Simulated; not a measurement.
# BaF2 (Frankdicksonite) (Fm-3m): relaxation of cell and atoms with PBE+D4

Aim: the relaxation of cell and atoms of BaF2 (Frankdicksonite) with PBE+D4.

All numbers are computed with an electronic-structure code; they aren't measurements. Logs are shortened: lines on timing, memory, paths and dates and some standing lists are left out, and cuts for length are marked.

## 1. The crystal as given

The structure is cubic, space group Fm-3m (No. 225). The conventional cell has a = 6.200 Å, b = 6.200 Å, c = 6.200 Å, α = 90.00°, β = 90.00°, γ = 90.00°. Around Ba (site symmetry m-3m) lie 8 F at 2.68 Å. F (site symmetry -43m) has 4 Ba at 2.68 Å as nearest neighbours.

## 2. Relaxation of cell and atoms, PBE+D4

input.yaml

```yaml
crystal:
  lattice:
    - [0.0, 3.10005, 3.10005]
    - [3.10005, 0.0, 3.10005]
    - [3.10005, 3.10005, 0.0]
  atoms:
    - { symbol: Ba, position: [0.0, 0.0, 0.0] }
    - { symbol: F, position: [0.75, 0.75, 0.75] }
    - { symbol: F, position: [0.25, 0.25, 0.25] }
hamiltonian:
  xc: pbe
  pseudopotentials: { kind: paw }
  dispersion: d4
kpoints:
  mp_grid: { grid: [8, 8, 8] }
scf:
  occupations: { method: fermi_dirac, width: 0.05 }
output:
  forces: true
  stress: true
  eigenvalues: true
relax:
  f_tol: 0.01
  max_steps: 40
  cell: { stress_tol: 0.05 }
```

Potentials or basis: built-in PAW.

Command:

```console
$ dft run input.yaml --threads 2 --pin off --max-ram 5632MiB --backend cpu --events-out ev --progress --plain --runs-dir out
```

Log:

```text
Warning: RAYON_NUM_THREADS=2 ignored (pool sized by the plan → 2); use --threads N
Engine: dft, aarch64-unknown-linux-gnu
Pseudopotentials: kind: paw
Pseudopotential: Ba, paw, valence charge 10, recommended cutoff 420 eV (normal), Ba.paw
Pseudopotential: F, paw, valence charge 7, recommended cutoff 420 eV (normal), F.paw
Functional definition: PBE
  parameter kappa = 0.804
  parameter beta = 0.06672455060314922
  exchange = pbe_x(kappa = kappa, mu = beta*pi^2/3)
  correlation = pbe_c(beta = beta)
Crystal: 3 atoms, lattice volume = 59.585 Å³
Basis set: ecut = 420 eV, 1211 PW (Γ), exchange–correlation on 60×60×60 points (8 copies of the dense FFT grid, shifted against one another)
Bands: 16, of which v1, the nominal top of the filled ones, is band 12 counted from 1 (11 counted from 0)
Symmetry: 48 space group operations
Space group: Fm-3m (ITA 225), of the structure as read, at distance tolerance 3.9e-5 Å
k-points: 29 of 512
Non-local potential: Ba, projectors of the file, l = 0: 3, l = 1: 2, l = 2: 2, l = 3: 2
Non-local potential: F, projectors of the file, l = 0: 2, l = 1: 2, l = 2: 1
PAW form: soft (Blöchl's): semilocal exchange-correlation on the pseudo side does not see the compensation charge
PAW one-centre angular grid: Ba, 194 points (default); XC on 64 Gauss nodes
PAW one-centre angular grid: F, 110 points (default); XC on 64 Gauss nodes
Initial density: superposition of atomic densities (neutral atoms: chi_scale 0, normalization atom), corrected by the library's trained network
Initial wavefunctions: pseudopotential atomic-orbital guess
Functional: x = pbe(κ = 0.804, μ = 0.2195149727645171), c = pbe(β = 0.06672455060314922)
SCF iter   1: F=—  HF=-7572.754926 eV  |F-HF|=—  |Δ(HF+E_count)|=         —  Δρ=6.33e-4  dr2=1.99e-4  ethr=1.77e-3  ⟨swp⟩=7.5  Hψ=3196  notcnv=0
preconditioner: auto → none  [insulator: Δε(μ)=6.823 eV  Ē_g=16.739 eV  σ=0.050 eV  W_gap=1.00  n_scr=14 (ndim 8)  ℏωp=23.6 eV  f_vac=0.138  D(μ)=0.00/eV (n_scr^D=0)  ε∞_Penn≈3.0]
SCF iter   2: F=—  HF=-7572.755424 eV  |F-HF|=—  |Δ(HF+E_count)|=   4.97e-4  Δρ=9.23e-4  dr2=3.43e-4  ethr=8.28e-7  ⟨swp⟩=2.0  Hψ=1074  notcnv=0
SCF iter   3: F=—  HF=-7572.755386 eV  |F-HF|=—  |Δ(HF+E_count)|=   3.75e-5  Δρ=2.44e-4  dr2=2.42e-5  ethr=8.28e-7  ⟨swp⟩=2.0  Hψ=637  notcnv=0
SCF iter   4: F=—  HF=-7572.755557 eV  |F-HF|=—  |Δ(HF+E_count)|=   1.71e-4  Δρ=1.53e-4  dr2=1.21e-5  ethr=1.01e-7  ⟨swp⟩=2.1  Hψ=814  notcnv=0
SCF iter   5: F=—  HF=-7572.755555 eV  |F-HF|=—  |Δ(HF+E_count)|=   1.82e-6  Δρ=6.72e-5  dr2=2.16e-6  ethr=5.04e-8  ⟨swp⟩=2.4  Hψ=614  notcnv=0
SCF iter   6: F=—  HF=-7572.755555 eV  |F-HF|=—  |Δ(HF+E_count)|=   4.11e-7  Δρ=2.65e-5  dr2=3.63e-7  ethr=9.00e-9  ⟨swp⟩=2.4  Hψ=597  notcnv=0
SCF iter   7: F=-7572.755555 eV  HF=-7572.755555 eV  |F-HF|=2.27e-8  |Δ(HF+E_count)|=   9.07e-8  Δρ=6.98e-6  dr2=2.54e-8  ethr=4.17e-10  ⟨swp⟩=3.4  Hψ=2043  notcnv=0
SCF 1 converged in 7 iterations: F = -7572.755555 eV  dr2 = 2.54e-8
relax step   1: F+E_penalty+E_count = -7572.75555462 eV  Δ(F+E_penalty+E_count) = +0.000e0 eV  max|allowed force component| = 6.939e-18 eV/Å  Δτ_max = 0.0000 Å  P = +0.307 GPa  Ω = 59.585 Å³  (7 SCF iters, dr2 threshold 1.00e-7 eV, accepted)
Crystal: 3 atoms, lattice volume = 60.238 Å³
Basis set: ecut = 420 eV, 1243 PW (Γ), exchange–correlation on 60×60×60 points (8 copies of the dense FFT grid, shifted against one another)
Initial density: handed on by an earlier stage of this run
Initial wavefunctions: those handed on with the density
iter 1 solved again at ethr=1.66e-6 eV; its pass at ethr=3.10e-3 eV (dr2=3.99e-4 eV) is discarded
SCF iter   1: F=—  HF=-7572.753849 eV  |F-HF|=—  |Δ(HF+E_count)|=         —  Δρ=7.04e-4  dr2=4.38e-4  ethr=1.66e-6  ⟨swp⟩=2.0  Hψ=3322  notcnv=0
preconditioner: auto → none  [insulator: Δε(μ)=6.802 eV  Ē_g=16.701 eV  σ=0.050 eV  W_gap=1.00  n_scr=14 (ndim 8)  ℏωp=23.4 eV  f_vac=0.138  D(μ)=0.00/eV (n_scr^D=0)  ε∞_Penn≈3.0]
SCF iter   2: F=—  HF=-7572.753759 eV  |F-HF|=—  |Δ(HF+E_count)|=   9.06e-5  Δρ=6.80e-4  dr2=1.39e-4  ethr=1.66e-6  ⟨swp⟩=3.0  Hψ=804  notcnv=0
SCF iter   3: F=—  HF=-7572.753829 eV  |F-HF|=—  |Δ(HF+E_count)|=   7.06e-5  Δρ=1.62e-4  dr2=1.69e-5  ethr=5.81e-7  ⟨swp⟩=2.0  Hψ=740  notcnv=0
SCF iter   4: F=—  HF=-7572.753832 eV  |F-HF|=—  |Δ(HF+E_count)|=   2.76e-6  Δρ=4.61e-5  dr2=1.12e-6  ethr=7.04e-8  ⟨swp⟩=2.7  Hψ=720  notcnv=0
SCF iter   5: F=-7572.753833 eV  HF=-7572.753833 eV  |F-HF|=2.74e-8  |Δ(HF+E_count)|=   7.80e-7  Δρ=5.40e-6  dr2=1.57e-8  ethr=9.80e-10  ⟨swp⟩=6.2  Hψ=2581  notcnv=0
SCF 2 converged in 5 iterations: F = -7572.753833 eV  dr2 = 1.57e-8
relax step   2: F+E_penalty+E_count = -7572.75383276 eV  Δ(F+E_penalty+E_count) = +1.722e-3 eV  max|allowed force component| = 3.123e-17 eV/Å  Δτ_max = 0.0000 Å  P = -0.368 GPa  Ω = 60.238 Å³  energy of the carried Pulay correction = -1.586e-3 eV  (5 SCF iters, dr2 threshold 2.35e-7 eV, rejected (line search))
Crystal: 3 atoms, lattice volume = 59.880 Å³
iter 1 solved again at ethr=4.96e-7 eV; its pass at ethr=3.10e-3 eV (dr2=1.19e-4 eV) is discarded
SCF iter   1: F=—  HF=-7572.755050 eV  |F-HF|=—  |Δ(HF+E_count)|=         —  Δρ=3.87e-4  dr2=1.30e-4  ethr=4.96e-7  ⟨swp⟩=2.0  Hψ=3277  notcnv=0
preconditioner: auto → none  [insulator: Δε(μ)=6.795 eV  Ē_g=16.711 eV  σ=0.050 eV  W_gap=1.00  n_scr=14 (ndim 8)  ℏωp=23.5 eV  f_vac=0.138  D(μ)=0.00/eV (n_scr^D=0)  ε∞_Penn≈3.0]
SCF iter   2: F=—  HF=-7572.755027 eV  |F-HF|=—  |Δ(HF+E_count)|=   2.30e-5  Δρ=3.75e-4  dr2=4.21e-5  ethr=4.96e-7  ⟨swp⟩=2.9  Hψ=800  notcnv=0
SCF iter   3: F=—  HF=-7572.755115 eV  |F-HF|=—  |Δ(HF+E_count)|=   8.81e-5  Δρ=8.67e-5  dr2=4.57e-6  ethr=1.75e-7  ⟨swp⟩=2.0  Hψ=725  notcnv=0
SCF iter   4: F=—  HF=-7572.755116 eV  |F-HF|=—  |Δ(HF+E_count)|=   6.15e-7  Δρ=2.32e-5  dr2=2.70e-7  ethr=1.91e-8  ⟨swp⟩=2.8  Hψ=747  notcnv=0
SCF iter   5: F=—  HF=-7572.755115 eV  |F-HF|=—  |Δ(HF+E_count)|=   3.79e-7  Δρ=2.44e-6  dr2=3.05e-9  ethr=1.13e-9  ⟨swp⟩=2.4  Hψ=687  notcnv=0
SCF iter   6: F=-7572.755115 eV  HF=-7572.755115 eV  |F-HF|=2.09e-11  |Δ(HF+E_count)|=   6.44e-9  Δρ=2.82e-7  dr2=1.76e-11  ethr=1.00e-12  ⟨swp⟩=5.7  Hψ=2746  notcnv=0
SCF 3 converged in 6 iterations: F = -7572.755115 eV  dr2 = 1.76e-11
relax step   3: F+E_penalty+E_count = -7572.75511548 eV  Δ(F+E_penalty+E_count) = +4.391e-4 eV  max|allowed force component| = 1.581e-17 eV/Å  Δτ_max = 0.0000 Å  P = -0.002 GPa  Ω = 59.880 Å³  energy of the carried Pulay correction = -7.187e-4 eV  (6 SCF iters, accepted)
Initial wavefunctions: pseudopotential atomic-orbital guess (no wavefunctions were taken with the density)
iter 1 solved again at ethr=7.60e-7 eV; its pass at ethr=3.10e-3 eV (dr2=1.83e-4 eV) is discarded
SCF iter   1: F=—  HF=-7572.755818 eV  |F-HF|=—  |Δ(HF+E_count)|=         —  Δρ=4.68e-5  dr2=1.93e-7  ethr=7.60e-7  ⟨swp⟩=2.3  Hψ=4235  notcnv=0
eigensolver tolerance schedule: the retry pair's looser diagonalisation over-reported the residual by 946.11 of it (diagonalisation noise at 0.30 of the residual, at the tolerance the schedule requests for it); recorded, not acted on — ethr = c·dr2/N_el stays at c = 1.0e-1
preconditioner: auto → none  [insulator: Δε(μ)=6.808 eV  Ē_g=16.718 eV  σ=0.050 eV  W_gap=1.00  n_scr=14 (ndim 8)  ℏωp=23.5 eV  f_vac=0.138  D(μ)=0.00/eV (n_scr^D=0)  ε∞_Penn≈3.0]
SCF iter   2: F=—  HF=-7572.755913 eV  |F-HF|=—  |Δ(HF+E_count)|=   9.45e-5  Δρ=2.04e-5  dr2=7.41e-8  ethr=8.03e-10  ⟨swp⟩=2.1  Hψ=815  notcnv=0
SCF iter   3: F=—  HF=-7572.755913 eV  |F-HF|=—  |Δ(HF+E_count)|=   3.38e-8  Δρ=1.17e-5  dr2=1.76e-8  ethr=3.09e-10  ⟨swp⟩=2.0  Hψ=637  notcnv=0
SCF iter   4: F=—  HF=-7572.755913 eV  |F-HF|=—  |Δ(HF+E_count)|=   8.04e-9  Δρ=1.20e-6  dr2=2.73e-10  ethr=7.35e-11  ⟨swp⟩=2.0  Hψ=783  notcnv=0
SCF iter   5: F=-7572.755913 eV  HF=-7572.755913 eV  |F-HF|=2.09e-11  |Δ(HF+E_count)|=  9.00e-11  Δρ=2.50e-7  dr2=9.96e-12  ethr=1.00e-12  ⟨swp⟩=5.2  Hψ=2573  notcnv=0
SCF 4 converged in 5 iterations: F = -7572.755913 eV  dr2 = 9.96e-12
relax step   4: F+E_penalty+E_count = -7572.75591293 eV  Δ(F+E_penalty+E_count) = -7.974e-4 eV  max|allowed force component| = 2.082e-17 eV/Å  Δτ_max = 0.0000 Å  P = +0.026 GPa  Ω = 59.880 Å³  stress off target by 2.59e-2 GPa  SCF on the basis re-selected at this cell (its energy is not comparable with the rows above)  (5 SCF iters)
basis re-selected at this cell: Δ(F+E_penalty+E_count) = -7.974e-4 eV, ΔP = +0.028 GPa vs the last step (what re-selecting the basis moved, of the pressure what is left beyond the Pulay correction that the steps carried, after the strain that the cell walked since its last selection, with what the two solves' SCF thresholds leave and, on support functions, any second-order correction that the steps lacked; it is no measure of the basis error at this ecutwfc). This SCF's stress stands 2.59e-2 GPa from its target on what of the cell is left free (relax.cell.stress_tol is 5.00e-2 GPa) and its largest allowed force component is 2.08e-17 eV/Å (relax.f_tol is 1.00e-2 eV/Å): within both
SCF converged after 5 iterations
Free energy (F): -7572.755913 eV
Harris-Foulkes:  -7572.755913 eV  (|F-HF|=2.09e-11)
Internal energy: -7572.755913 eV  (E = F + TS)
E sigma→0 (E₀):  -7572.755913 eV
Fermi energy:    6.610701 eV
--- Per-component energies (eV) ---
  E_band       = -102.733469
  E_kinetic    = 583.645554
  E_local      = -1553.526339  (includes V_loc(G=0)·N_el)
  E_nonlocal   = 203.511280
  E_hartree    = 587.188524
  E_xc         = -330.075542
  E_vxc        = -343.167505  (∫ρ·V_xc dr)
  E_paw        = -5626.579177  (= ΣΔE_a)
  E_vpaw       = -167.577598  (= ΣTr[D̂ρ^β])
  E_aug_tail   = 0.004133  (compensation charges beyond the density's cutoff)
  E_ewald      = -1436.574887
  E_disp       = -0.349460  (pairwise vdW)
  E_smearing   = -0.000000  (= −TS)
  E_closure    = 0.000000  (closes the sum)
  Σ components = -7572.755913   (vs F -7572.755913, Δ=0.00e0)
--- Forces (eV/Å), atoms counted from 1 ---
  atom   1  Ba     0.00000000    -0.00000000    -0.00000000
  atom   2  F     -0.00000000    -0.00000000     0.00000000
  atom   3  F      0.00000000     0.00000000    -0.00000000
  max |Σ_I F_I| component: 2.31e-18 eV/Å
--- Stress (GPa, compression-positive) ---
        0.025862      -0.000000      -0.000000
       -0.000000       0.025862       0.000000
       -0.000000       0.000000       0.025862
  P = ⅓ Tr σ = 0.0259 GPa (0.259 kbar)
--- Band table (eV; the first three rows and the last of 29) ---
  k-point 0: bands = ["-19.9074", "-15.8398", "-15.7801", "-4.7503", "-4.7503", "-4.7503", "1.6229", "1.6229", "1.6229", "2.9907", "2.9907", "2.9907", "9.8918", "12.3353", "12.3353", "14.5021"]
  k-point 1: bands = ["-19.8783", "-15.8542", "-15.8166", "-4.7789", "-4.7744", "-4.7744", "1.6878", "1.6878", "1.7817", "2.8867", "2.9709", "2.9709", "10.2416", "12.3172", "12.3172", "14.2974"]
  k-point 2: bands = ["-19.8053", "-15.9273", "-15.8697", "-4.8411", "-4.8311", "-4.8311", "1.8369", "1.8369", "2.1647", "2.6742", "2.9324", "2.9324", "11.0419", "12.2979", "12.2979", "13.8406"]
  k-point 28: bands = ["-19.6198", "-16.0532", "-16.0532", "-5.1548", "-4.8663", "-4.8663", "1.8835", "2.4855", "2.7382", "2.7382", "2.7898", "2.8764", "10.6524", "12.9068", "13.0008", "13.0008"]
--- Relaxed structure (3 steps of the walk, 2 accepted, 1 SCFs on fresh bases) ---
  F+E_penalty+E_count = -7572.75591293 eV   max|allowed force component| = 2.082e-17 eV/Å   (the final SCF, on the basis selected at the relaxed cell)
  cell:  # Å, volume = 59.8798 Å³
    - [-4.4584505287836414e-35, 3.105155965517161, 3.105155965517161]
    - [3.105155965517161, -3.184607520559751e-36, 3.105155965517161]
    - [3.105155965517161, 3.105155965517161, 3.8215290246716924e-35]
  atoms:
    - { symbol: Ba, position: [-4.3817003842417564e-36, -2.5211629903175645e-36, 5.028843825606692e-36] }
    - { symbol: F, position: [0.75, 0.75, 0.75] }
    - { symbol: F, position: [0.25, 0.25, 0.25] }
```

It took 4.4 s on 2 threads of Arm Neoverse V1, shared host; peak memory 0.34 GiB.

What came out:

- Free energy: -7572.7559 eV
- Relaxed volume: 19.96 Å³/atom
- Relaxed cell: a = 4.391 Å, b = 4.391 Å, c = 4.391 Å, α = 60.00°, β = 60.00°, γ = 60.00°
- Space group after relaxing (to 0.05 Å): Fm-3m (No. 225)
- Energy gained by relaxing: 0.1 meV/atom
- Ionic steps: 3
- Pressure after relaxing: 0.0 GPa
- Band gap on the k mesh: 6.81 eV, indirect (least direct gap 6.90 eV)

Step by step:
```
step  energy change (eV)  largest force (eV/Å)  volume (Å³)
   1              0.0000                0.0000        59.58
   2              0.0004                0.0000        59.88
   3             -0.0004                0.0000        59.88
```

Final structure:
```
Ba F
1.0
     0.00000    3.10516    3.10516
     3.10516    0.00000    3.10516
     3.10516    3.10516    0.00000
Ba F
1 2
Direct
  0.00000 0.00000 0.00000
  0.75000 0.75000 0.75000
  0.25000 0.25000 0.25000
```

Levels at points of the mesh, in eV from the valence-band top:
```
             k point  band 9  band 10  band 11  band 12  band 13  band 14  band 15  band 16
  (0.00, 0.00, 0.00)   -1.46    -0.09    -0.09    -0.09     6.81     9.25     9.25    11.42
 (0.00, 0.00, -0.50)   -0.65    -0.36    -0.18    -0.18     9.15     9.24     9.24     9.53
(0.00, -0.50, -0.50)   -0.34    -0.33    -0.33    -0.16     7.30     9.06    10.73    11.99
```

Caveat: the plane-wave basis is chosen anew once the cell has moved, so the energies of steps on either side of that aren't comparable; the pressure holds a Pulay correction of +0.4 GPa for the finite cutoff; spin-orbit coupling is left out, which moves the levels of the heavy elements. A k mesh can miss the band edges.
